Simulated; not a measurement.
**AlAgS2: input, output and frames of a trajectory**

Computed with DFT PBE, scalar-relativistic, plane waves, PAW. Cutoff 420 eV, shifted (0.5, 0.5, 0.0 steps) 2×2×1 k-points, Fermi–Dirac smearing of 0.16 eV. The mesh is coarse. No spin polarisation.

16 atoms, starting at 1.06 times the perfect crystal's volume (space group I-42d, the cell as given, not relaxed at this level); Langevin thermostat and barostat at 1800 K (friction 0.02 fs⁻¹), target pressure 2 GPa; 68 steps of 6 fs. The run is short and not equilibrated. The steps keep the starting cell's plane waves. The time step is on the long side.

Self-consistency was reached.

It took 91 s on 4 threads of Intel(R) Xeon(R) Platinum 8488C (Sapphire Rapids), with other jobs on the host, peak memory 0.74 GiB.

Command:
```bash
dft run input.yaml --threads 4 --pin off --max-ram 5120MiB --backend cpu --events-out ev --progress --plain --runs-dir out
```

Input:
```yaml
crystal:
  lattice:
    - [2.9033475118, -2.9033475118, 5.230613779]
    - [2.9033475118, -2.9033475118, -5.230613779]
    - [5.8066950237, 5.8066950237, 0.0]
  atoms:
    - { symbol: Al, position: [0.5, 0.5, 0.0] }
    - { symbol: Al, position: [0.0, 0.0, 0.5] }
    - { symbol: Al, position: [0.5, 0.0, 0.25] }
    - { symbol: Al, position: [0.0, 0.5, 0.75] }
    - { symbol: Ag, position: [0.0, 0.0, 0.0] }
    - { symbol: Ag, position: [0.5, 0.5, 0.5] }
    - { symbol: Ag, position: [0.0, 0.5, 0.25] }
    - { symbol: Ag, position: [0.5, 0.0, 0.75] }
    - { symbol: S, position: [0.15, 0.9, 0.275] }
    - { symbol: S, position: [0.65, 0.4, 0.775] }
    - { symbol: S, position: [0.65, 0.9, 0.475] }
    - { symbol: S, position: [0.15, 0.4, 0.975] }
    - { symbol: S, position: [0.6, 0.35, 0.225] }
    - { symbol: S, position: [0.1, 0.85, 0.725] }
    - { symbol: S, position: [0.6, 0.85, 0.025] }
    - { symbol: S, position: [0.1, 0.35, 0.525] }
basis:
  ecutwfc: 420
kpoints:
  mp_grid: { grid: [2, 2, 1], shift: [0.5, 0.5, 0.0] }
hamiltonian:
  xc: pbe
scf:
  occupations: { method: fermi_dirac, width: 0.1551 }
  lower_state_search: "off"
  convergence: { dr2_threshold: 1.0e-07 }
output:
  forces: true
  stress: true
md:
  timestep: 6.0
  n_steps: 68
  ensemble: npt_langevin
  temperature: 1800.0
  initial_velocities: maxwell_boltzmann
  seed: 87446
  friction: 0.02
  pressure: 2.0
```

Output (its end):
```
...
Fermi energy:    7.383536 eV
--- Per-component energies (eV) ---
  E_band       = -1619.920874
  E_kinetic    = 3064.759262
  E_local      = -16726.488203  (includes V_loc(G=0)·N_el)
  E_nonlocal   = 593.876512
  E_hartree    = 7454.573479
  E_xc         = -1674.037988
  E_vxc        = -1752.939604  (∫ρ·V_xc dr)
  E_paw        = -22285.461907  (= ΣΔE_a)
  E_vpaw       = -1708.276167  (= ΣTr[D̂ρ^β])
  E_aug_tail   = 0.001261  (compensation charges beyond the density's cutoff)
  E_ewald      = -10163.424628
  E_smearing   = -0.008455  (= −TS)
  E_closure    = 0.000000  (closes the sum)
  Σ components = -39736.210666   (vs F -39736.210666, Δ=0.00e0)
--- Forces (eV/Å), atoms counted from 1 ---
  atom   1  Al     1.78481667    -0.33488979     1.46915376
  atom   2  Al     0.00464398    -0.17166456     0.43431760
  atom   3  Al     0.74366184     0.90929196    -2.26710567
  atom   4  Al    -2.81696809    -2.09573528    -1.13764779
  atom   5  Ag     0.22717174    -0.73704790     0.73517902
  atom   6  Ag     0.47268859    -1.51951120     0.34878661
  atom   7  Ag     0.71668954     0.63204970    -0.36573980
  atom   8  Ag     0.17304616    -0.55118314    -0.32747547
  atom   9  S     -0.10417119     0.45409400    -1.31437153
  atom  10  S     -0.14956052     0.59373020     1.57186664
  atom  11  S      0.01161930    -1.95918922     0.66659538
  atom  12  S     -0.66456482     2.33543677     0.15081904
  atom  13  S     -0.76136381    -0.00523946     0.68776518
  atom  14  S      1.25696414     1.08417443    -0.07340446
  atom  15  S     -0.32201948    -0.62649650     0.17752634
  atom  16  S     -0.57264635     1.99216156    -0.75626567
  max |Σ_I F_I| component: 1.84e-5 eV/Å
--- Stress (GPa, compression-positive) ---
        3.511237       1.351697       1.663040
        1.351699       3.877704      -0.612698
        1.663031      -0.612697       0.172100
  P = ⅓ Tr σ = 2.5203 GPa (25.203 kbar)
--- MD trajectory: 68 steps, t = 0.0 → 408.0 fs ---
  final state: T = 1427.3 K   F+E_penalty+E_count = -39736.21057088 eV   E_kin = 2.951947 eV
  conserved energy: peak-to-peak 1.479e-1 eV (9.247e-3 eV/atom) over 408.0 fs
  cell: V = 341.3506 Å³ at the end; means of 69 rows, the approach among them: V = 344.8048 Å³, P_inst = 3.5083 GPa
  mean static stress (GPa): xx 2.7493  yy 3.0914  zz 1.2755  yz -0.0381  xz -0.6249  xy 1.0422
  the result is of one more SCF, on plane waves selected at the last cell: its energy does not rank with the rows'
```

Frames along the run (Å, eV/Å; dE is the potential energy from the first frame):

```xyz
16
Lattice="2.903 -2.903 5.231 2.903 -2.903 -5.231 5.807 5.807 0.000" Properties=species:S:1:pos:R:3:forces:R:3 pbc="T T T" time_fs=0.00 dE_eV=0.0000 T_K=1688
Al    2.903   -2.903    0.000    0.000    0.000    0.008
Al    2.903    2.903    0.000    0.000    0.000    0.008
Al    2.903    0.000    2.615    0.000    0.000    0.008
Al    5.807    2.903   -2.615    0.000    0.000    0.008
Ag    0.000    0.000    0.000    0.000    0.000   -0.184
Ag    5.807    0.000    0.000    0.000    0.000   -0.184
Ag    2.903    0.000   -2.615    0.000    0.000   -0.184
Ag    5.807    2.903    2.615    0.000    0.000   -0.184
S     4.645   -1.452   -3.923   -0.188    0.004    0.088
S     7.549    1.452    1.308   -0.188    0.004    0.088
S     7.258   -1.742   -1.308   -0.004    0.188    0.088
S     7.258    4.065   -1.308   -0.004    0.188    0.088
S     4.065   -1.452    1.308    0.188   -0.004    0.088
S     6.968    1.452   -3.923    0.188   -0.004    0.088
S     4.355   -4.065   -1.308    0.004   -0.188    0.088
S     4.355    1.742   -1.308    0.004   -0.188    0.088
16
Lattice="2.901 -2.901 5.226 2.901 -2.901 -5.226 5.802 5.802 0.000" Properties=species:S:1:pos:R:3:forces:R:3 pbc="T T T" time_fs=30.00 dE_eV=2.3507 T_K=971
Al    3.093   -3.034   -0.095   -0.340    0.548    0.003
Al    2.831    3.098   -0.177    0.375   -0.545    0.433
Al    2.800    0.033    2.493    0.250   -0.953    0.690
Al    5.610    2.893   -2.764    0.638   -0.016    0.348
Ag   -0.013    0.092   -0.042    1.321   -0.708    0.602
Ag    5.831    0.041    0.083   -0.633   -0.638   -0.496
Ag    2.869   -0.036   -2.614    0.109   -0.098   -0.024
Ag    5.976    2.879    2.510   -1.145    0.381    0.104
S     4.918   -1.489   -4.181   -1.830    0.188    0.364
S     7.292    1.582    1.086    2.196   -1.003    0.716
S     6.972   -1.822   -1.222   -0.085    1.205   -0.457
S     7.336    3.964   -1.309   -0.292   -0.001   -0.656
S     4.087   -1.415    1.399    0.368   -1.261   -0.967
S     7.017    1.499   -4.188   -0.678    0.798    1.592
S     4.506   -4.387   -1.395   -1.224    2.267   -0.241
S     4.293    1.766   -1.125    0.970   -0.164   -2.013
16
Lattice="2.898 -2.898 5.222 2.898 -2.898 -5.222 5.797 5.797 0.000" Properties=species:S:1:pos:R:3:forces:R:3 pbc="T T T" time_fs=60.00 dE_eV=2.9025 T_K=1593
Al    3.006   -3.130   -0.198   -0.520    1.401    0.999
Al    2.869    3.019   -0.401   -0.655    0.772    1.238
Al    2.796   -0.037    2.614    2.722    3.367   -3.618
Al    5.604    2.972   -2.811    1.659   -1.513    1.267
Ag    0.026    0.182    0.013    0.138   -0.296    0.002
Ag    5.694    0.078   -0.084   -0.496   -0.906    0.646
Ag    2.852   -0.174   -2.625    0.226    0.093   -0.369
Ag    6.219    2.873    2.438   -1.090    0.458    0.161
S     4.805   -1.446   -4.238   -0.571   -0.004    0.747
S     7.368    1.368    1.095    0.757    0.359   -0.413
S     6.871   -1.487   -1.420    2.219   -0.975   -0.020
S     7.346    3.878   -1.388   -0.804    0.300   -0.340
S     3.971   -1.517    1.428    0.668   -0.934   -1.051
S     6.936    1.638   -4.165   -0.507   -0.465   -0.102
S     4.490   -4.071   -1.549   -3.194   -3.020    2.967
S     4.430    1.673   -1.191   -0.553    1.362   -2.115
16
Lattice="2.890 -2.890 5.206 2.890 -2.890 -5.206 5.780 5.780 0.000" Properties=species:S:1:pos:R:3:forces:R:3 pbc="T T T" time_fs=96.00 dE_eV=3.0856 T_K=1818
Al    2.697   -2.938    0.138   -0.509   -1.079   -0.806
Al    2.923    3.194   -0.613    0.486    0.422    1.315
Al    2.764    0.203    2.169    0.533   -0.574    1.024
Al    5.920    2.779   -2.669    1.211    0.338   -3.045
Ag    0.075    0.267   -0.001   -1.139   -0.741   -0.507
Ag    5.539    0.064   -0.224   -0.277   -0.530    0.042
Ag    2.868   -0.384   -2.667    0.956    0.599   -0.740
Ag    6.495    2.885    2.439   -0.464   -0.393   -0.463
S     4.688   -1.277   -4.579    0.850    0.178    1.357
S     7.420    1.042    1.138    0.191    1.200   -0.093
S     7.182   -1.343   -1.621   -0.902   -0.769   -0.921
S     7.316    3.880   -1.519    0.230    0.918    1.776
S     4.031   -1.756    1.382   -0.022    2.187    0.463
S     7.060    1.565   -4.249   -0.335   -0.640    0.012
S     4.082   -4.027   -1.285    1.744    0.955   -0.815
S     4.513    1.893   -1.491   -2.553   -2.071    1.401
16
Lattice="2.881 -2.881 5.190 2.881 -2.881 -5.190 5.762 5.762 0.000" Properties=species:S:1:pos:R:3:forces:R:3 pbc="T T T" time_fs=126.00 dE_eV=4.0200 T_K=1607
Al    2.273   -2.765    0.357    2.669   -0.662    0.117
Al    3.144    3.332   -0.673   -1.651   -1.428   -0.284
Al    2.815    0.340    2.297   -0.223   -0.345    0.561
Al    6.087    2.553   -2.851   -0.650    1.171    0.573
Ag   -0.014    0.154   -0.020    1.669    0.839   -0.414
Ag    5.455    0.060   -0.289    0.002   -0.995    0.609
Ag    2.974   -0.535   -2.814    0.891    0.656   -0.985
Ag    6.549    2.815    2.431   -0.552    0.612    0.951
S     4.810   -1.004   -4.470   -0.295   -1.150    1.029
S     7.383    1.013    1.099    0.391   -0.298    0.250
S     7.204   -1.324   -1.604   -0.103    0.014   -0.480
S     7.403    4.131   -1.311   -2.378   -0.468   -1.351
S     3.845   -1.469    1.417    0.351    0.133   -0.240
S     7.213    1.440   -4.436    0.412   -0.162    2.527
S     4.342   -4.011   -1.077   -0.674    1.689   -1.636
S     4.387    1.699   -1.543    0.139    0.395   -1.228
16
Lattice="2.882 -2.882 5.192 2.882 -2.882 -5.192 5.764 5.764 0.000" Properties=species:S:1:pos:R:3:forces:R:3 pbc="T T T" time_fs=156.00 dE_eV=2.7212 T_K=2138
Al    2.500   -2.730    0.334    0.464   -0.954   -1.223
Al    3.067    3.134   -0.459   -0.447    0.670    0.448
Al    2.955    0.299    2.747   -1.036   -0.371   -1.315
Al    5.877    2.756   -2.751    0.498    0.817   -0.413
Ag    0.158    0.045   -0.038   -0.074    1.467    0.208
Ag    5.357   -0.072   -0.370   -0.421   -0.136    0.417
Ag    3.057   -0.553   -2.976   -1.608    0.321    0.976
Ag    6.599    2.752    2.498   -0.681    1.778    1.374
S     4.858   -1.033   -4.224    0.830   -2.090    0.233
S     7.243    1.091    1.129    1.232   -0.103   -1.074
S     7.231   -1.244   -1.494    1.265   -0.122    0.357
S     7.079    4.200   -1.247    0.907   -1.318   -1.410
S     3.791   -1.457    1.540    1.255    0.575   -0.096
S     7.120    1.556   -4.213   -0.256   -0.187    0.882
S     4.505   -3.819   -1.110   -1.356    0.184    0.099
S     4.270    1.724   -1.706   -0.572   -0.532    0.536
16
Lattice="2.886 -2.886 5.199 2.886 -2.886 -5.199 5.772 5.772 0.000" Properties=species:S:1:pos:R:3:forces:R:3 pbc="T T T" time_fs=186.00 dE_eV=3.5216 T_K=1994
Al    2.798   -2.733    0.027   -2.119    1.274    1.948
Al    3.026    3.124   -0.090    1.226   -2.232    0.482
Al    2.823    0.267    2.874    1.599    0.183    0.510
Al    5.649    3.176   -2.782    1.021   -4.734    1.520
Ag    0.212    0.142   -0.038   -0.356   -0.385    0.054
Ag    5.227   -0.184   -0.464   -0.154    0.335    0.259
Ag    3.048   -0.499   -3.094   -0.527    0.345    0.359
Ag    6.486    2.758    2.631   -0.695    0.668    0.495
S     5.003   -1.507   -4.055   -0.805    0.264   -0.473
S     7.340    1.174    1.091   -1.616    3.000   -3.477
S     7.433   -1.420   -1.023   -2.845    1.250   -2.002
S     7.046    4.053   -1.503    2.208    1.369    1.959
S     4.063   -1.249    1.771   -0.369   -1.507   -1.529
S     7.023    1.393   -3.885    0.954    1.598    1.232
S     4.361   -3.712   -0.907    1.590   -1.639   -1.378
S     4.059    1.791   -1.633    0.887    0.212    0.041
16
Lattice="2.884 -2.884 5.196 2.884 -2.884 -5.196 5.769 5.769 0.000" Properties=species:S:1:pos:R:3:forces:R:3 pbc="T T T" time_fs=222.00 dE_eV=4.6924 T_K=1422
Al    2.679   -2.315    0.351    0.249   -0.170   -2.398
Al    3.211    2.780    0.512    0.400    1.213   -1.336
Al    3.101    0.203    3.111   -0.959   -1.723   -0.820
Al    5.588    2.704   -3.023   -0.995    1.721    1.320
Ag    0.094    0.139   -0.091   -0.294   -0.269   -0.314
Ag    5.121   -0.291   -0.570   -0.219    0.396    0.071
Ag    3.035   -0.409   -3.067    0.421   -0.455   -0.002
Ag    6.432    2.764    2.781   -0.566    0.672    0.974
S     5.020   -1.937   -4.141    0.274    0.856    1.763
S     7.391    1.742    0.966   -0.591   -3.416    0.391
S     7.364   -1.466   -0.936    0.551    0.489    0.780
S     7.204    4.274   -1.410   -0.194   -0.711    0.253
S     4.088   -1.563    1.727    0.945    1.552    0.522
S     7.453    1.661   -3.552   -1.405   -1.884   -0.608
S     4.384   -3.934   -0.902   -0.125    1.526   -0.690
S     3.647    1.877   -1.673    2.507    0.205    0.097
16
Lattice="2.879 -2.879 5.186 2.879 -2.879 -5.186 5.758 5.758 0.000" Properties=species:S:1:pos:R:3:forces:R:3 pbc="T T T" time_fs=252.00 dE_eV=4.2418 T_K=2058
Al    2.701   -2.132    0.303   -0.137   -1.703   -0.577
Al    3.281    2.861    0.268   -0.413    1.050    0.810
Al    3.122    0.001    3.140    1.950    0.593   -0.830
Al    5.396    2.950   -2.948    1.438   -0.348    0.816
Ag    0.028    0.004   -0.158   -1.556    1.388    1.093
Ag    5.047   -0.313   -0.715    0.015    0.346    0.252
Ag    2.915   -0.592   -3.109    1.187   -1.020   -0.257
Ag    6.402    2.720    2.892   -0.012    0.065   -0.413
S     5.215   -2.009   -3.985   -0.395    1.777    0.092
S     7.385    1.449    0.764   -0.151    1.225    0.614
S     7.441   -1.347   -0.898   -0.262   -1.343    0.142
S     7.093    4.429   -1.349    0.956   -2.286   -0.735
S     4.333   -1.639    1.730   -0.986    1.632   -0.487
S     7.428    1.636   -3.484   -2.156   -0.833   -0.587
S     4.423   -3.778   -0.959   -1.140   -0.232    0.574
S     3.820    1.857   -1.628    1.661   -0.310   -0.506
16
Lattice="2.871 -2.871 5.172 2.871 -2.871 -5.172 5.742 5.742 0.000" Properties=species:S:1:pos:R:3:forces:R:3 pbc="T T T" time_fs=282.00 dE_eV=3.1284 T_K=2149
Al    2.876   -2.380    0.078   -0.653   -1.372    0.870
Al    3.306    3.097    0.337   -1.577   -1.931   -2.390
Al    3.521    0.041    2.922   -2.146    1.094    0.588
Al    5.596    3.333   -2.672   -0.859   -0.864   -0.627
Ag   -0.204   -0.085   -0.140   -0.195    0.162    0.302
Ag    5.072   -0.200   -0.769    0.226    0.056    0.188
Ag    2.882   -0.851   -3.226    0.569    0.161   -0.199
Ag    6.286    2.783    2.858   -0.142    0.056   -0.140
S     5.329   -1.674   -3.998   -1.282    0.415    0.745
S     7.133    1.447    0.823    1.526    1.339    1.304
S     7.276   -1.431   -0.868    1.325    0.054    0.393
S     7.119    4.297   -1.298    0.444    0.552   -0.519
S     4.315   -1.293    1.501    0.785   -2.070   -0.975
S     6.936    1.680   -3.597    1.604    1.405    1.581
S     4.481   -3.690   -0.723    0.793   -0.228   -1.544
S     4.232    1.924   -1.525   -0.419    1.172    0.423
16
Lattice="2.864 -2.864 5.159 2.864 -2.864 -5.159 5.728 5.728 0.000" Properties=species:S:1:pos:R:3:forces:R:3 pbc="T T T" time_fs=312.00 dE_eV=4.7375 T_K=1607
Al    2.970   -2.824    0.284    1.800    1.760   -2.148
Al    3.315    2.905    0.390    0.072    2.361   -0.512
Al    3.373    0.288    2.596    1.945   -3.681    2.168
Al    5.726    3.288   -2.656   -2.791    1.243    1.362
Ag   -0.439   -0.140   -0.121    0.967   -1.507   -0.305
Ag    5.109   -0.249   -0.773    0.505    0.154   -0.316
Ag    2.921   -1.059   -3.308   -1.306    1.106    0.043
Ag    6.261    2.881    2.744   -1.116    1.310    2.122
S     5.085   -1.407   -3.729   -1.259    0.132   -0.950
S     7.142    1.814    1.041    0.050   -3.447    0.059
S     7.504   -1.822   -0.947   -0.224    1.691   -0.368
S     7.353    4.109   -1.430   -0.185    0.927    1.645
S     4.413   -1.414    1.188   -0.603    0.555    1.720
S     6.889    1.803   -3.475    1.715   -3.532   -1.289
S     4.756   -3.804   -0.848   -0.944    1.186   -1.598
S     4.332    1.995   -1.220    1.375   -0.257   -1.631
16
Lattice="2.864 -2.864 5.160 2.864 -2.864 -5.160 5.728 5.728 0.000" Properties=species:S:1:pos:R:3:forces:R:3 pbc="T T T" time_fs=348.00 dE_eV=3.4937 T_K=1683
Al    3.220   -3.071    0.231   -1.676    1.261    0.216
Al    3.214    2.822    0.461   -0.009    0.527   -2.755
Al    3.348   -0.046    2.864    0.084    0.855   -0.089
Al    5.672    3.210   -2.590    2.748   -0.949    0.912
Ag   -0.557   -0.237   -0.173    0.773   -0.242   -0.227
Ag    5.085   -0.319   -0.757    0.300    0.154   -0.020
Ag    2.796   -1.091   -3.270   -0.343    0.741   -0.228
Ag    6.248    3.099    2.721   -0.974   -1.032   -0.748
S     5.086   -1.469   -3.581   -0.852   -1.409    0.843
S     7.278    1.344    1.214    0.319    1.281   -1.614
S     7.688   -1.866   -1.163   -0.316    1.182    0.807
S     7.446    4.046   -1.278   -0.770   -0.072    0.638
S     4.209   -1.352    1.406    0.996   -2.051   -1.526
S     7.102    1.380   -3.557    0.370    1.821    1.732
S     4.596   -3.935   -1.276   -0.116    0.191    1.091
S     4.592    2.137   -1.143   -0.531   -2.259    0.969
16
Lattice="2.871 -2.871 5.172 2.871 -2.871 -5.172 5.742 5.742 0.000" Properties=species:S:1:pos:R:3:forces:R:3 pbc="T T T" time_fs=378.00 dE_eV=3.4895 T_K=1998
Al    3.093   -3.111    0.220   -2.068    0.942    1.073
Al    2.944    2.792    0.216    0.364   -0.191    0.219
Al    3.276   -0.056    3.221    0.647    0.385   -1.587
Al    5.954    3.056   -2.575   -0.524   -0.049    0.336
Ag   -0.527   -0.303   -0.273    0.270   -0.229    0.312
Ag    5.017   -0.354   -0.651    0.264    0.071   -0.243
Ag    2.574   -1.072   -3.197    0.388    0.574   -0.283
Ag    6.150    3.129    2.601   -0.473   -1.785   -1.630
S     5.040   -1.613   -3.429   -0.846    0.505   -0.828
S     7.351    1.152    0.951    1.018    0.264    1.440
S     7.714   -1.493   -1.201   -1.427   -1.218    0.590
S     7.483    4.119   -1.001   -1.402   -0.049   -0.660
S     4.173   -1.554    1.317    0.652    0.090    1.302
S     6.923    1.193   -3.510    0.620    1.476    0.079
S     4.276   -3.949   -1.320    2.467   -0.028    0.180
S     4.566    2.035   -1.072    0.049   -0.760   -0.299
16
Lattice="2.872 -2.872 5.174 2.872 -2.872 -5.174 5.744 5.744 0.000" Properties=species:S:1:pos:R:3:forces:R:3 pbc="T T T" time_fs=408.00 dE_eV=3.9949 T_K=1427
Al    2.671   -3.002    0.248    1.785   -0.335    1.469
Al    2.847    2.759    0.137    0.005   -0.172    0.434
Al    3.200   -0.134    3.259    0.744    0.909   -2.267
Al    6.105    3.091   -2.559   -2.817   -2.096   -1.138
Ag   -0.558   -0.273   -0.418    0.227   -0.737    0.735
Ag    4.949   -0.307   -0.618    0.473   -1.520    0.349
Ag    2.381   -1.050   -3.221    0.717    0.632   -0.366
Ag    6.068    3.084    2.456    0.173   -0.551   -0.327
S     4.816   -1.593   -3.278   -0.104    0.454   -1.314
S     7.509    0.893    0.911   -0.150    0.594    1.572
S     7.400   -1.364   -1.125    0.012   -1.959    0.667
S     7.268    3.974   -1.032   -0.665    2.335    0.151
S     4.189   -1.643    1.382   -0.761   -0.005    0.688
S     6.788    1.151   -3.522    1.257    1.084   -0.073
S     4.295   -3.944   -1.118   -0.322   -0.626    0.178
S     4.458    1.822   -1.092   -0.573    1.992   -0.756
```